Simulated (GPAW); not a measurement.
# ScF3 (Pm-3m) in GPAW: notebook

One crystal, ScF3, is run at these levels: PBE, revPBE, BLYP; tasks: band structure.

All numbers are computed with GPAW 26.7.0; they aren't measurements. Logs are shortened: lines on timing, memory, paths and dates and some standing lists are left out, and cuts for length are marked. The log counts tension as positive stress, the text compression.

## 1. The crystal as given

Symmetry: Pm-3m, No. 221, cubic system. The conventional cell has a = 4.012 Å, b = 4.012 Å, c = 4.012 Å, α = 90.00°, β = 90.00°, γ = 90.00°. Sc (site symmetry m-3m) has 6 F at 2.01 Å as nearest neighbours. Around F (site symmetry 4/mmm) lie 2 Sc at 2.01 Å.

## 2. Band structure, PBE

Input file run.py:

```python
from ase.dft.bandgap import bandgap
from ase.io import read, write
from ase.units import GPa
from gpaw import GPAW, PW

atoms = read('POSCAR')

calc = GPAW(mode=PW(800),
            xc='PBE',
            kpts={'size': (7, 7, 7), 'gamma': True},
            occupations={'name': 'fermi-dirac', 'width': 0.05},
            nbands=30,
            convergence={'density': 1e-05, 'energy': 1e-05},
            maxiter=150,
            txt='gpaw.txt')
atoms.calc = calc
energy = atoms.get_potential_energy()
forces = atoms.get_forces()
stress = atoms.get_stress()
calc.write('gs.gpw')
write('result.traj', atoms)
print(f'Energy: {energy:.6f} eV')
print('Forces (eV/A):')
print(forces.round(4))
print('Stress (GPa):', (stress / GPa).round(3))
print('Fermi level:', round(calc.get_fermi_level(), 4), 'eV')
print(f'Gap: {bandgap(calc)[0]:.4f} eV, direct: {bandgap(calc, direct=True)[0]:.4f} eV')

path = atoms.cell.bandpath('GXMGRX,MR', npoints=60, eps=1e-4)
bs_calc = calc.fixed_density(kpts=path, symmetry='off', nbands=46,
                             convergence={'bands': 'CBM+6.0', 'eigenstates': 1e-6}, txt='bands.txt')
bs = bs_calc.band_structure()
bs.write('bs.json')
print(f'Gap on the path: {bandgap(bs_calc)[0]:.4f} eV')
```

Input file POSCAR:

```
ScF3
1.0
    4.0124500000      0.0000000000      0.0000000000
    0.0000000000      4.0124500000      0.0000000000
    0.0000000000      0.0000000000      4.0124500000
Sc F
1 3
Direct
    0.0000000000      0.0000000000      0.0000000000
    0.0000000000      0.0000000000      0.5000000000
    0.0000000000      0.5000000000      0.0000000000
    0.5000000000      0.0000000000      0.0000000000
```

Potentials or basis: GPAW PAW data sets (gpaw-data 1.2.1), pw.

On the command line:

```sh
$ OMP_NUM_THREADS=1 python run.py
```

gpaw.txt:

```text
__  _  _
 | _ |_)|_||  |
 |__||  | ||/\| - 26.7.0

Input parameters:
  mode=PW(ecut=800.0),
  convergence={'density': 1e-05, 'energy': 1e-05},
  kpts=MonkhorstPack(size=(7, 7, 7), gamma=True),
  maxiter=150,
  nbands=30,
  occupations=Occupations(name='fermi-dirac', width=0.05),
  xc=XC(name='PBE')

Diagonalizing LCAO Hamiltonian
Converting LCAO to pw mode
   .---------.
  /|         |
 * |         |
 | |         |
 | |         |
 F .---------.
 |F         /
 Sc---F----*

Atoms  # Å, Bohr magnetons
|   | symbol |        x |        y |        z |    initial magnetic moments |
|---|--------|----------|----------|----------|-----------------------------|
| 0 |     Sc | 0.000000 | 0.000000 | 0.000000 | ( 0.0000,  0.0000,  0.0000) |
| 1 |      F | 0.000000 | 0.000000 | 2.006225 | ( 0.0000,  0.0000,  0.0000) |
| 2 |      F | 0.000000 | 2.006225 | 0.000000 | ( 0.0000,  0.0000,  0.0000) |
| 3 |      F | 2.006225 | 0.000000 | 0.000000 | ( 0.0000,  0.0000,  0.0000) |

Unit cell  # Å
| periodic |        x |        y |        z |  lengths |    angles |
|----------|----------|----------|----------|----------|-----------|
|      yes | 4.012450 | 0.000000 | 0.000000 | 4.012450 | 90.000000 |
|      yes | 0.000000 | 4.012450 | 0.000000 | 4.012450 | 90.000000 |
|      yes | 0.000000 | 0.000000 | 4.012450 | 4.012450 | 90.000000 |

Number of symmetries: 48
Symmetry operations  # r_c * U_cc + t_c -> r_c
|    | kind |            matrix            |
|----|------|------------------------------|
|  0 |  E   |  1, 0, 0,  0, 1, 0,  0, 0, 1 |
|  1 |  σ   |  1, 0, 0,  0, 1, 0,  0, 0,-1 |
|  2 |  σ   |  1, 0, 0,  0, 0, 1,  0, 1, 0 |
|  3 |  C4  |  1, 0, 0,  0, 0, 1,  0,-1, 0 |
|  4 |  C4  |  1, 0, 0,  0, 0,-1,  0, 1, 0 |
|  5 |  σ   |  1, 0, 0,  0, 0,-1,  0,-1, 0 |
|  6 |  σ   |  1, 0, 0,  0,-1, 0,  0, 0, 1 |
|  7 |  C2  |  1, 0, 0,  0,-1, 0,  0, 0,-1 |
|  8 |  σ   |  0, 1, 0,  1, 0, 0,  0, 0, 1 |
|  9 |  C2  |  0, 1, 0,  1, 0, 0,  0, 0,-1 |
| 10 |  C3  |  0, 1, 0,  0, 0, 1,  1, 0, 0 |
| 11 |  S6  |  0, 1, 0,  0, 0, 1, -1, 0, 0 |
| 12 |  S6  |  0, 1, 0,  0, 0,-1,  1, 0, 0 |
| 13 |  C3  |  0, 1, 0,  0, 0,-1, -1, 0, 0 |
| 14 |  C4  |  0, 1, 0, -1, 0, 0,  0, 0, 1 |
| 15 |  S4  |  0, 1, 0, -1, 0, 0,  0, 0,-1 |
| 16 |  C3  |  0, 0, 1,  1, 0, 0,  0, 1, 0 |
| 17 |  S6  |  0, 0, 1,  1, 0, 0,  0,-1, 0 |
| 18 |  σ   |  0, 0, 1,  0, 1, 0,  1, 0, 0 |
| 19 |  C4  |  0, 0, 1,  0, 1, 0, -1, 0, 0 |
| 20 |  C2  |  0, 0, 1,  0,-1, 0,  1, 0, 0 |
| 21 |  S4  |  0, 0, 1,  0,-1, 0, -1, 0, 0 |
| 22 |  S6  |  0, 0, 1, -1, 0, 0,  0, 1, 0 |
| 23 |  C3  |  0, 0, 1, -1, 0, 0,  0,-1, 0 |
| 24 |  S6  |  0, 0,-1,  1, 0, 0,  0, 1, 0 |
| 25 |  C3  |  0, 0,-1,  1, 0, 0,  0,-1, 0 |
| 26 |  C4  |  0, 0,-1,  0, 1, 0,  1, 0, 0 |
| 27 |  σ   |  0, 0,-1,  0, 1, 0, -1, 0, 0 |
| 28 |  S4  |  0, 0,-1,  0,-1, 0,  1, 0, 0 |
| 29 |  C2  |  0, 0,-1,  0,-1, 0, -1, 0, 0 |
| 30 |  C3  |  0, 0,-1, -1, 0, 0,  0, 1, 0 |
| 31 |  S6  |  0, 0,-1, -1, 0, 0,  0,-1, 0 |
| 32 |  C4  |  0,-1, 0,  1, 0, 0,  0, 0, 1 |
| 33 |  S4  |  0,-1, 0,  1, 0, 0,  0, 0,-1 |
| 34 |  S6  |  0,-1, 0,  0, 0, 1,  1, 0, 0 |
| 35 |  C3  |  0,-1, 0,  0, 0, 1, -1, 0, 0 |
| 36 |  C3  |  0,-1, 0,  0, 0,-1,  1, 0, 0 |
| 37 |  S6  |  0,-1, 0,  0, 0,-1, -1, 0, 0 |
| 38 |  σ   |  0,-1, 0, -1, 0, 0,  0, 0, 1 |
| 39 |  C2  |  0,-1, 0, -1, 0, 0,  0, 0,-1 |
| 40 |  σ   | -1, 0, 0,  0, 1, 0,  0, 0, 1 |
| 41 |  C2  | -1, 0, 0,  0, 1, 0,  0, 0,-1 |
| 42 |  C2  | -1, 0, 0,  0, 0, 1,  0, 1, 0 |
| 43 |  S4  | -1, 0, 0,  0, 0, 1,  0,-1, 0 |
| 44 |  S4  | -1, 0, 0,  0, 0,-1,  0, 1, 0 |
| 45 |  C2  | -1, 0, 0,  0, 0,-1,  0,-1, 0 |
| 46 |  C2  | -1, 0, 0,  0,-1, 0,  0, 0, 1 |
| 47 |  i   | -1, 0, 0,  0,-1, 0,  0, 0,-1 |

BZ-sampling:
  Number of BZ points: 343
  Number of IBZ points: 20

  Monkhorst-Pack size: [7, 7, 7]
  Monkhorst-Pack shift: [0, 0, 0]

K-points  # in reciprocal-cell coordinates
|     |                                coordinates |     weight |
|-----|--------------------------------------------|------------|
|   0 | (  0.00000000,   0.00000000,   0.00000000) | 0.00291545 |
|   1 | (  0.14285714,   0.00000000,   0.00000000) | 0.01749271 |
|   2 | (  0.14285714,   0.14285714,   0.00000000) | 0.03498542 |
|   3 | (  0.14285714,   0.14285714,   0.14285714) | 0.02332362 |
|   4 | (  0.28571429,   0.00000000,   0.00000000) | 0.01749271 |
|   5 | (  0.28571429,   0.14285714,   0.00000000) | 0.06997085 |
|   6 | (  0.28571429,   0.14285714,   0.14285714) | 0.06997085 |
|   7 | (  0.28571429,   0.28571429,   0.00000000) | 0.03498542 |
|   8 | (  0.28571429,   0.28571429,   0.14285714) | 0.06997085 |
|   9 | (  0.28571429,   0.28571429,   0.28571429) | 0.02332362 |
| ... |                                            |            |
|  19 | (  0.42857143,   0.42857143,   0.42857143) | 0.02332362 |

Plane wave coefficients: 3335
Cutoff: 800.0 eV

Spin-components: 1 (collinear spins)
Bands:           30
Projectors:      21
Spin-degeneracy: 2
Datatype:        complex128

Parallelization:
  kpt:    1
  domain: 1
  band:   1

Density:
  Valence electrons: 32.0
  Components: 1
  Grid points: [27 27 27]
  Charge: 0.0  # |e|

Potential:
  Grid points: [27 27 27]

species:
  Sc:
    name:    Scandium
    Z:       21.0
    valence: 11
    core:    10
    charge:  0.0  # [|e|]
    compensation charges:
      type: gauss
      rc: 0.39  # [Å]
      lmax: 2
    cutoffs:
      filter: 2.14  # [Å]
      core: 1.08  # [Å]
    projectors
    | kind |    occ | energy [eV] | rcut [Å] |
    |------|--------|-------------|----------|
    |   3s |  2.000 |     -55.031 |    1.228 |
    |   4s |  2.000 |      -4.183 |    1.228 |
    |   3p |  6.000 |     -33.625 |    1.281 |
    |   4p |  0.000 |      -1.467 |    1.281 |
    |   3d |  1.000 |      -3.233 |    1.196 |
    |    d |        |      23.979 |    1.196 |

    Using partial waves for Sc as LCAO basis

  F:
    name:    Fluorine
    Z:       9.0
    valence: 7
    core:    2
    charge:  0.0  # [|e|]
    compensation charges:
      type: gauss
      rc: 0.20  # [Å]
      lmax: 2
    cutoffs:
      filter: 1.14  # [Å]
      core: 0.74  # [Å]
    projectors
    | kind |    occ | energy [eV] | rcut [Å] |
    |------|--------|-------------|----------|
    |   2s |  2.000 |     -29.898 |    0.635 |
    |   2p |  5.000 |     -11.110 |    0.635 |
    |    s |        |      -2.687 |    0.635 |
    |    p |        |      16.102 |    0.635 |
    |    d |        |       0.000 |    0.635 |

    Using partial waves for F as LCAO basis

Reference energy: -28931.125476  # eV

eigensolver:
  PPCG
  Converge bands: occupied
  niter=2

density mixing:
  MSR1-Mixer
  Pratt-step length: 0.05
  Maximum mixing coefficient: 0.75
  Old densities: 10
  SVD Regularization: 0.005
  Good broyden scale: 1.0
  Trust region scale: 1.0
  Backstep threshold: 4.0
  History deletion threshold: 6.0
  Fourier metric: weight=20.0, sigma=0.015

occupation numbers:
  Fermi-Dirac:
    width: 0.0500  # eV

poisson solver:
  ecut: 6400.0  # eV

xc functional:
  name: PBE with 2 nearest neighbor stencil

convergence criteria:
[... 6 lines left out ...]
|iter     | |      energy | eigst |  dens |
|---------|-|-------------|-------|-------|
|iter:   1| |  -28.174715 | +0.06 |       |
|iter:   2| |  -27.565334 | -1.56 | -1.00 |
|iter:   3| |  -25.933114 | -0.50 | -1.05 |
|iter:   4| |  -25.940457 | -2.23 | -1.57 |
|iter:   5| |  -25.948976 | -2.60 | -1.83 |
|iter:   6| |  -25.948920 | -4.60 | -2.97 |
|iter:   7| |  -25.948954c| -5.44 | -3.35 |
|iter:   8| |  -25.948958c| -6.21 | -3.84 |
|iter:   9| |  -25.948958c| -7.98c| -4.99 |
|iter:  10| |  -25.948958c| -8.45c| -5.46c|

Converged in 10 steps
Energy contributions relative to reference atoms: (reference = -28931.125476)

Energy contributions:
  Kinetic:          30.335411
  Coulomb:         -33.773567
  Zero:              0.329222
  External:          0.000000
  Xc:              -22.840024
  Entropy:           0.000000
  Spinorbit:         0.000000
  ----------------------------
  Free energy:     -25.948958
  Extrapolated:    -25.948958

dipole moment: (-34.792349, -34.792349, -34.792349)  # |e|*Ang

Fermi level: 0.088
Eigenvalues  # (at kpt = [0.000, 0.000, 0.000])
| band index |      eig [eV] | occ [0-2] |
|------------|---------------|-----------|
|          0 |       -48.218 |     2.000 |
|        ... |               |           |
|          8 |        -3.957 |     2.000 |
|          9 |        -3.957 |     2.000 |
|         10 |        -2.815 |     2.000 |
|         11 |        -2.815 |     2.000 |
|         12 |        -2.815 |     2.000 |
|         13 |        -2.768 |     2.000 |
[... 8 lines left out ...]
|         22 |        13.989 |     0.000 |
|         23 |        13.989 |     0.000 |
|        ... |               |           |
|         29 |        19.727 |     0.000 |

Gap: 6.359 eV
Transition (v -> c):
  (s=0, k=19, n=15, [0.43, 0.43, 0.43]) -> (s=0, k=0, n=16, [0.00, 0.00, 0.00])
Direct/indirect transitions are different
Direct gap: 6.856 eV
Transition at: (s=0, k=0, n=15, [0.00, 0.00, 0.00])

Forces  # eV/Ang
|        x |        y |        z |
|----------|----------|----------|
| -0.00000 | -0.00000 | -0.00000 |  # Sc   0
|  0.00000 | -0.00000 |  0.00000 |  # F    1
| -0.00000 |  0.00000 |  0.00000 |  # F    2
|  0.00000 |  0.00000 | -0.00000 |  # F    3

Stress tensor  # eV/Ang^3
|         x |         y |         z |
|-----------|-----------|-----------|
| -0.013444 | -0.000000 |  0.000000 |
| -0.000000 | -0.013444 |  0.000000 |
|  0.000000 |  0.000000 | -0.013444 |

# Writing to gs.gpw (mode='')
```

Wall time 2.1 min (1 thread of Arm Neoverse V1, shared host); peak memory 0.43 GiB.

What came out:

- Free energy: -25.9490 eV
- Pressure: 2.2 GPa
- Band gap on the k mesh: 6.36 eV, indirect (least direct gap 6.86 eV)
- Band gap along the path: 6.33 eV, indirect (least direct gap 6.86 eV)

Levels at the corners of the path, in eV from the valence-band top:
| point | band 12 | band 13 | band 14 | band 15 | band 16 | band 17 | band 18 | band 19 | band 20 | band 21 |
| --- | --- | --- | --- | --- | --- | --- | --- | --- | --- | --- |
| Γ | -0.57 | -0.57 | -0.53 | -0.53 | -0.53 | 6.33 | 6.33 | 6.33 | 7.92 | 7.95 |
| X | -1.13 | -1.13 | -0.70 | -0.54 | -0.54 | 6.37 | 7.20 | 7.20 | 7.97 | 9.23 |
| M | -1.11 | -1.11 | -0.93 | -0.93 | -0.01 | 7.23 | 7.23 | 7.86 | 8.64 | 10.74 |
| Γ | -0.57 | -0.57 | -0.53 | -0.53 | -0.53 | 6.33 | 6.33 | 6.33 | 7.92 | 7.95 |
| R | -2.22 | -2.22 | 0.00 | 0.00 | 0.00 | 7.90 | 7.90 | 7.90 | 10.75 | 10.75 |
| X | -1.13 | -1.13 | -0.70 | -0.54 | -0.54 | 6.37 | 7.20 | 7.20 | 7.97 | 9.23 |
| M | -1.11 | -1.11 | -0.93 | -0.93 | -0.01 | 7.23 | 7.23 | 7.86 | 8.64 | 10.74 |
| R | -2.22 | -2.22 | 0.00 | 0.00 | 0.00 | 7.90 | 7.90 | 7.90 | 10.75 | 10.75 |

## 3. Band structure, revPBE

Changes to run.py since step 2:

```diff
@@ -2,9 +2,10 @@
 from ase.io import read, write
-from ase.units import GPa
+from ase.units import Bohr, GPa
 from gpaw import GPAW, PW
+from gpaw.elf import elf_from_dft_calculation
 
-atoms = read('POSCAR')
+atoms = read('ScF3.xyz')
 
 calc = GPAW(mode=PW(800),
-            xc='PBE',
+            xc='revPBE',
             kpts={'size': (7, 7, 7), 'gamma': True},
@@ -28,2 +29,7 @@
 
+# fields on the real-space grid
+write('density.cube', atoms, data=calc.get_pseudo_density() * Bohr**3)
+write('potential.cube', atoms, data=calc.get_electrostatic_potential())
+write('elf.cube', atoms, data=elf_from_dft_calculation(calc).data)
+
 path = atoms.cell.bandpath('GXMGRX,MR', npoints=60, eps=1e-4)
```

Input file ScF3.xyz:

```xyz
4
Lattice="4.0124500000 0.0000000000 0.0000000000 0.0000000000 4.0124500000 0.0000000000 0.0000000000 0.0000000000 4.0124500000" Properties=species:S:1:pos:R:3 pbc="T T T"
Sc     0.0000000000      0.0000000000      0.0000000000
F      0.0000000000      0.0000000000      2.0062250000
F      0.0000000000      2.0062250000      0.0000000000
F      2.0062250000      0.0000000000      0.0000000000
```

Potentials or basis: the program's PAW data sets (release 1.2.1) made for this functional, pw.

On the command line:

```sh
$ OMP_NUM_THREADS=1 python run.py
```

Run time: 2.1 min. Hardware: 1 thread of Arm Neoverse V1, shared host; peak memory 0.43 GiB.

The run converged. Its results:

```
Free energy             : -24.9345 eV
Pressure                : 4.8 GPa
Band gap on the k mesh  : 6.40 eV, indirect (least direct gap 6.89 eV)
Band gap along the path : 6.37 eV, indirect (least direct gap 6.89 eV)
```

Levels at the corners of the path, in eV from the valence-band top:
| point | band 12 | band 13 | band 14 | band 15 | band 16 | band 17 | band 18 | band 19 | band 20 | band 21 |
| --- | --- | --- | --- | --- | --- | --- | --- | --- | --- | --- |
| Γ | -0.57 | -0.57 | -0.52 | -0.52 | -0.52 | 6.37 | 6.37 | 6.37 | 7.93 | 7.93 |
| X | -1.11 | -1.11 | -0.68 | -0.53 | -0.53 | 6.41 | 7.22 | 7.22 | 7.96 | 9.27 |
| M | -1.09 | -1.09 | -0.92 | -0.92 | 0.00 | 7.26 | 7.26 | 7.87 | 8.63 | 10.72 |
| Γ | -0.57 | -0.57 | -0.52 | -0.52 | -0.52 | 6.37 | 6.37 | 6.37 | 7.93 | 7.93 |
| R | -2.19 | -2.19 | 0.00 | 0.00 | 0.00 | 7.91 | 7.91 | 7.91 | 10.73 | 10.73 |
| X | -1.11 | -1.11 | -0.68 | -0.53 | -0.53 | 6.41 | 7.22 | 7.22 | 7.96 | 9.27 |
| M | -1.09 | -1.09 | -0.92 | -0.92 | 0.00 | 7.26 | 7.26 | 7.87 | 8.63 | 10.72 |
| R | -2.19 | -2.19 | 0.00 | 0.00 | 0.00 | 7.91 | 7.91 | 7.91 | 10.73 | 10.73 |

revPBE gaps usually lie below the measured ones, often by a third to a half.

## 4. Band structure, BLYP

Changes to run.py since step 3:

```diff
@@ -2,5 +2,6 @@
 from ase.io import read, write
-from ase.units import Bohr, GPa
-from gpaw import GPAW, PW
-from gpaw.elf import elf_from_dft_calculation
+from ase.units import GPa
+from gpaw import GPAW, PW, setup_paths
+
+setup_paths.insert(0, '.')
 
@@ -9,3 +10,3 @@
 calc = GPAW(mode=PW(800),
-            xc='revPBE',
+            xc='BLYP',
             kpts={'size': (7, 7, 7), 'gamma': True},
@@ -14,2 +15,3 @@
             convergence={'density': 1e-05, 'energy': 1e-05},
+            eigensolver='davidson',
             maxiter=150,
@@ -29,8 +31,3 @@
 
-# fields on the real-space grid
-write('density.cube', atoms, data=calc.get_pseudo_density() * Bohr**3)
-write('potential.cube', atoms, data=calc.get_electrostatic_potential())
-write('elf.cube', atoms, data=elf_from_dft_calculation(calc).data)
-
-path = atoms.cell.bandpath('GXMGRX,MR', npoints=60, eps=1e-4)
+path = atoms.cell.bandpath('GXMGRX,MR', npoints=100, eps=1e-4)
 bs_calc = calc.fixed_density(kpts=path, symmetry='off', nbands=46,
```

ScF3.xyz is that of step 3.

Potentials or basis: PAW data sets generated in the run's folder for this functional, pw.

On the command line:

```sh
$ gpaw-setup -f BLYP F Sc
$ OMP_NUM_THREADS=1 python run.py
```

Wall time 4.5 min (1 thread of Arm Neoverse V1, shared host); peak memory 0.55 GiB.

It converged, with:

* Free energy: -25.3918 eV
* Pressure: 2.8 GPa
* Band gap on the k mesh: 6.39 eV, indirect (least direct gap 6.89 eV)
* Band gap along the path: 6.36 eV, indirect (least direct gap 6.89 eV)

Levels at the corners of the path, in eV from the valence-band top:
| point | band 14 | band 15 | band 16 | band 17 | band 18 | band 19 |
| --- | --- | --- | --- | --- | --- | --- |
| Γ | -0.53 | -0.53 | -0.53 | 6.36 | 6.36 | 6.36 |
| X | -0.70 | -0.54 | -0.54 | 6.40 | 7.22 | 7.22 |
| M | -0.94 | -0.94 | -0.01 | 7.26 | 7.26 | 7.88 |
| Γ | -0.53 | -0.53 | -0.53 | 6.36 | 6.36 | 6.36 |
| R | 0.00 | 0.00 | 0.00 | 7.92 | 7.92 | 7.92 |
| X | -0.70 | -0.54 | -0.54 | 6.40 | 7.22 | 7.22 |
| M | -0.94 | -0.94 | -0.01 | 7.26 | 7.26 | 7.88 |
| R | 0.00 | 0.00 | 0.00 | 7.92 | 7.92 | 7.92 |

A hybrid or GW would open this gap; BLYP tends to underestimate it.

## 5. Summary

```tsv
level	potentials or basis	band points	eigensolver	gap on the mesh (eV)	pressure (GPa)
PBE	GPAW PAW data sets (gpaw-data 1.2.1), pw	60	-	6.36	2.2
revPBE	the program's PAW data sets (release 1.2.1) made for this functional, pw	60	-	6.40	4.8
BLYP	PAW data sets generated in the run's folder for this functional, pw	100	davidson	6.39	2.8
```

Alike in all rows: task band structure; no spin polarisation; cell as given; k mesh 7 × 7 × 7; cutoff (eV) 800; smearing fermi-dirac 0.05 eV.

Absolute energies hang on the potentials; compare differences alone.
